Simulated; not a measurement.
# CdS2: competing structures

Level of theory: DFT r2SCAN, scalar-relativistic, plane waves, PAW. All cells share a 500 eV cutoff and Γ-centred k meshes spaced at most 0.3 Å⁻¹ (0.19 for metals, 2π included).

These are static lattice energies at zero pressure. Only the structures computed here compete, so a lower one can exist. For metals, differences of a few meV/atom aren't resolved. No run is spin-polarised.

```
#                    started from       space group  atoms  V (Å³/atom)  ΔE (meV/atom)  gap on mesh (eV)
1                   database cell    Pa-3 (No. 205)     12         21.3              0              1.63
2                   fluorite type   Fm-3m (No. 225)      3         21.4            675              0.00
3  sites of a reported Li2Pt cell  P6/mmm (No. 191)      3         19.5            912              0.00
```

The lowest structure: Space group Pa-3 (No. 205), cubic, a = 6.347 Å. Cd has 6 S at 2.71 Å; S is coordinated by 1 S at 2.08 Å and 3 Cd at 2.71 Å. Its energy against the elements is -0.489 eV/atom. Energies over the elements count from the lowest elemental structures computed at the same level, with no empirical corrections.

```
Cd S
1.0
     6.34665    0.00000    0.00000
     0.00000    6.34665    0.00000
     0.00000    0.00000    6.34665
Cd S
4 8
Cartesian
  3.1733 3.1733 0.0000
  3.1733 0.0000 3.1733
  0.0000 3.1733 3.1733
  0.0000 0.0000 0.0000
  0.6008 5.7459 2.5726
  5.7459 2.5726 0.6008
  2.5726 0.6008 5.7459
  3.7741 3.7741 3.7741
  5.7459 0.6008 3.7741
  0.6008 3.7741 5.7459
  3.7741 5.7459 0.6008
  2.5726 2.5726 2.5726
```

The second: Space group Fm-3m (No. 225), cubic, a = 6.359 Å. Cd has 8 S at 2.75 Å; around S lie 4 Cd at 2.75 Å and 6 S at 3.18 Å.

Run times: 8 of the runs behind this (inputs of 2 to 32 atoms) took 15 s to 7.3 min of wall time each (median 34 s), on 1 to 10 threads of various AMD EPYC, Arm Neoverse and Intel Xeon processors (where recorded). Some hosts were shared, so the times are rough. The program was a development build.
